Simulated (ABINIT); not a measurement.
Runs of ABINIT 10.8.3 (patched build) on LaC2. It takes space group I4/mmm (No. 139, tetragonal). Conventional cell: a = 3.934 Å, b = 3.934 Å, c = 6.572 Å, α = 90.00°, β = 90.00°, γ = 90.00°. La (site symmetry 4/mmm) is surrounded by 10 C at 2.65 to 2.85 Å. C (site symmetry 4mm) has 1 C at 1.27 Å as nearest neighbours. 

```csv
potentials or basis,cutoff (eV),fine-grid cutoff,gap on the mesh (eV),pressure (GPa),largest force (eV/Å)
JTH PAW PBE v2.0,653,1251.72 eV,none,4.6,(b)
"unnamed-code PAW PBE default generated set, frozen core",490,979.61 eV,none,(c),0.76
SG15 NC PBE v1.2,1306,-,none,1.8,(a)
PseudoDojo NC SR PBE v0.4.1 standard,2014,-,none,2.0,1.20
```

Alike in all rows: task single point; level r2SCAN; no spin polarisation; cell as given; k mesh 6 × 6 × 6; smearing fermi-dirac 0.05 eV; the mesh is coarse, so values aren't converged.

Problem. Estimate the missing entries.

Solution. (a) 0.67; (b) 0.79; (c) 1.9.

Caveats: all runs use coarse meshes; the atomic spheres overlap (some runs); the PAW data sets were made with another functional, which shifts forces and pressure a little (some runs); the potentials were made for another functional, which shifts forces and pressure (some runs); a meta-GGA on potentials with a model core is unreliable (some runs).

A k mesh can miss the band edges, and the runs leave out spin-orbit coupling on La.

A gap of «none» marks a metal or a gap under the smearing width.

Timing: 4 timed runs behind this (r2SCAN single point; inputs of 3 atoms) took 32 s to 14 min of wall time each, on 4 MPI ranks of AMD EPYC 7R43 (Zen 3). Launch command: `mpirun --bind-to none -np 4 abinit run.abi > log 2>&1`. The hosts were shared with other jobs.
